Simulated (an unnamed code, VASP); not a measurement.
One calculation of BaO2, two programs

File INCAR:

```
PREC = Accurate
ENCUT = 520
EDIFF = 1E-6
ISMEAR = 0
SIGMA = 0.1
LREAL = F
LASPH = T
NELM = 80
ALGO = Normal
ISIF = 2
LWAVE = F
LCHARG = T
GGA = PE
LELF = T
LVHAR = T
NBANDS = 18
```

Contents of KPOINTS:

```
regular mesh
0
Gamma
  6 6 6
```

Contents of POSCAR:

```
BaO2
1.0
   -1.9008000000      1.9008000000      3.3893000000
    1.9008000000     -1.9008000000      3.3893000000
    1.9008000000      1.9008000000     -3.3893000000
Ba O
1 2
Direct
    0.0000000000      0.0000000000      0.0000000000
    0.3907000000      0.3907000000      0.0000000000
    0.6093000000      0.6093000000      0.0000000000
```

Input for the unnamed code:

```yaml
crystal:
  lattice:
    - [-1.9008, 1.9008, 3.3893]
    - [1.9008, -1.9008, 3.3893]
    - [1.9008, 1.9008, -3.3893]
  atoms:
    - { symbol: Ba, position: [0.0, 0.0, 0.0] }
    - { symbol: O, position: [0.3907, 0.3907, 0.0] }
    - { symbol: O, position: [0.6093, 0.6093, 0.0] }
basis:
  ecutwfc: 420
kpoints:
  mp_grid: { grid: [6, 6, 6] }
hamiltonian:
  xc: pbe
scf:
  occupations: { method: gaussian, width: 0.1 }
output:
  forces: true
  stress: true
  eigenvalues: true
```

Alike in both runs: task single point; functional PBE; k mesh 6 × 6 × 6; occupations gaussian, width 0.1 eV; no spin polarisation.

|  | VASP | unnamed code |
| --- | --- | --- |
| version | VASP 6.6.1 | unnamed code |
| potentials or method | VASP PAW PBE potentials, release 64 (Ba_sv, O) | scalar-relativistic, plane waves, PAW |
| plane-wave cutoff (eV) | 520 | 420 |
| valence electrons in the cell | 22 | 22 |

|  | VASP | unnamed code | unnamed code less VASP |
| --- | --- | --- | --- |
| gap on the k mesh at the Fermi level (eV) | 2.16 | 2.26 | +0.108 |
| least direct gap on the mesh (eV) | 2.16 | 2.26 | +0.108 |
| pressure (GPa) | 5.1 | 2.9 | -2.22 |
| largest component of the traceless stress (GPa) | 1.40 | 0.79 | -0.610 |
| rms of the force components (eV/Å) | 0.134 | 0.034 | -0.1001 |

Atom by atom the forces differ by 0.100 eV/Å (rms over components).

Caveats: spin-orbit coupling is left out, which moves the levels of the heavy elements. A k mesh can miss the band edges. Expect the measured gap to be larger: semilocal functionals such as PBE lack the derivative discontinuity.

Run times:

- unnamed code: 0.55 s of wall time on 1 thread of an AMD EPYC 9R45 (Zen 5), started by `dft run input.yaml --threads 1 --pin off --max-ram 3072MiB --backend cpu --events-out ev --progress --plain --runs-dir out`.

Each run was timed once on a host shared with other jobs, which can slow it. A time includes anything else that the run computed. The unnamed code was a development build. These times show the scale of the cost.
